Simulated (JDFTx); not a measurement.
Runs of JDFTx 1.7.0 (patched build) on Li2S. Symmetry: Fm-3m, No. 225, cubic system. The conventional cell has a = 5.689 Å, b = 5.689 Å, c = 5.689 Å, α = 90.00°, β = 90.00°, γ = 90.00°. S (site symmetry m-3m) is surrounded by 8 Li at 2.46 Å. Around Li (site symmetry -43m) lie 4 S at 2.46 Å. 

```tsv
task	level	potentials or basis	cell	k mesh	cutoff (eV)	smearing	local potential set to -Z/r beyond	max SCF steps	SCF threshold on the energy	solver of the electrons	further solve for the empty bands	mesh quality	gap on the mesh (eV)	pressure (GPa)
relaxation of cell and atoms	BLYP	PseudoDojo-SR-PBE-0.5-standard with smoothed tails	relaxed	8 × 8 × 8	1007	fermi-dirac 0.05 eV	6 bohr	100	1e-09 Ha	scf	no	not flagged	(a)	0.0
single point	PBEsol	SG15-PBE-1.2 with smoothed tails	as given	4 × 4 × 4	1088	fermi-dirac 0.05 eV	6 bohr	100	1e-09 Ha	scf	yes	coarse	(b)	-0.3
single point	r2SCAN	SG15-PBE-1.2 with smoothed tails	as given	4 × 4 × 4	1088	fermi-dirac 0.05 eV	6 bohr	100	1e-09 Ha	scf	yes	coarse	3.88	0.4
single point	LDA	SG15-PBE-1.2 with smoothed tails	as given	4 × 4 × 4	1088	fermi-dirac 0.05 eV	6 bohr	100	1e-09 Ha	scf	yes	coarse	3.13	-2.0
single point	PBE	PseudoDojo-SR-PBE-0.5-standard	as given	8 × 8 × 8	1007	fermi-dirac 0.05 eV	-	100	1e-09 Ha	scf	yes	not flagged	3.39	0.4
single point	PBEsol	PseudoDojo-SR-PBEsol-0.4.1-standard with smoothed tails	as given	8 × 8 × 8	1007	fermi-dirac 0.05 eV	6 bohr	100	1e-09 Ha	scf	yes	not flagged	(c)	-0.8
```

Alike in all rows: no spin polarisation.

Task: Estimate the missing entries.

Result: (a) 3.64; (b) 3.21; (c) 3.22.

Caveats: some runs use coarse meshes; the potentials were made for another functional, which shifts forces and pressure (some runs).

A k mesh can miss the band edges.

Not every run made on this cell is shown here.

Wall time of the runs with 3 atoms in the input: LDA single point, 12 s; PBEsol single point (2 runs), 13 to 49 s each; r2SCAN single point, 39 s; PBE single point, 66 s; BLYP cell relaxation, 3.3 min. They ran on one thread of various Arm Neoverse and Intel Xeon processors. Launch command: `jdftx -c 1 -i Li2S.in -o Li2S.out`. Each time covers all that its run computed. The hosts were shared, so the times are rough.
